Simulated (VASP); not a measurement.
A calculation with VASP 6.6.1 of TiRh (native input, structure from a POSCAR):

Contents of INCAR:

```
PREC = Accurate
ENCUT = 520
EDIFF = 1E-7
ISMEAR = 0
SIGMA = 0.05
LREAL = False
LASPH = True
NELM = 80
ALGO = Fast
ISIF = 2
LWAVE = False
LCHARG = False
GGA = PE
NBANDS = 20
```

Contents of KPOINTS:

```
Automatic mesh
0
Gamma
  9 9 8
```

The input POSCAR:

```
TiRh
1.0
    2.9880000000      0.0000000000      0.0000000000
    0.0000000000      2.9880000000      0.0000000000
    0.0000000000      0.0000000000      3.3500000000
Rh Ti
1 1
Cartesian
    0.0000000000      0.0000000000      0.0000000000
    1.4940000000      1.4940000000      1.6750000000
```

Potentials or basis: VASP PAW PBE potentials, release 64 (Rh_pv, Ti_sv).

The run is started by

```console
$ cat potpaw_PBE.64/Rh_pv/POTCAR potpaw_PBE.64/Ti_sv/POTCAR > POTCAR
$ mpirun -np 1 vasp_std > vasp.out
```

Task: Write the same calculation in another form: ASE script, structure typed inline.

Result: As run:

run.py

```python
from ase import Atoms
from ase.calculators.vasp import Vasp
from ase.dft.bandgap import bandgap

atoms = Atoms(
    ['Rh', 'Ti'],
    cell=[[2.988, 0.0, 0.0], [0.0, 2.988, 0.0], [0.0, 0.0, 3.35]],
    scaled_positions=[[0.0, 0.0, 0.0], [0.5, 0.5, 0.5]],
    pbc=True,
)
calc = Vasp(
    directory='calc',
    xc='pbe',
    pp='PBE',
    setups='recommended',
    prec='Accurate',
    encut=520,
    ediff=1e-07,
    ismear=0,
    sigma=0.05,
    lreal=False,
    lasph=True,
    nelm=100,
    algo='Fast',
    isif=2,
    lwave=False,
    lcharg=False,
    kpts=[9, 9, 8],
    gamma=True,
    nbands=20,
)
atoms.calc = calc

print('energy (eV):', atoms.get_potential_energy())
print('free energy (eV):', atoms.get_potential_energy(force_consistent=True))
print('forces (eV/A):')
print(atoms.get_forces())
print('stress (eV/A^3, Voigt):', atoms.get_stress())
print('Fermi level (eV):', calc.get_fermi_level())
gap, top, bottom = bandgap(calc)
print('band gap (eV):', gap, 'from (spin, k, band)', top, 'to', bottom)
```

Potentials or basis: VASP PAW PBE potentials, release 64 (Rh_pv, Ti_sv).

The run is started by

```console
$ python run.py
```

Both were run:

|  | native input, structure from a POSCAR | ASE script, structure typed inline |
| --- | --- | --- |
| Pressure | 0.5 GPa | 0.5 GPa |
| Band gap on the k mesh | none (metal or under the smearing width) | none (metal or under the smearing width) |

Keys that steer only the numerical path or the files written may differ.

Timing: of two timed runs behind this (PBE single point; inputs of 2 atoms), the shorter took 45 s of wall time and the longer 46 s, on one MPI rank of Intel Xeon 6975P-C (Granite Rapids). The hosts were shared with other jobs, which can slow a run.
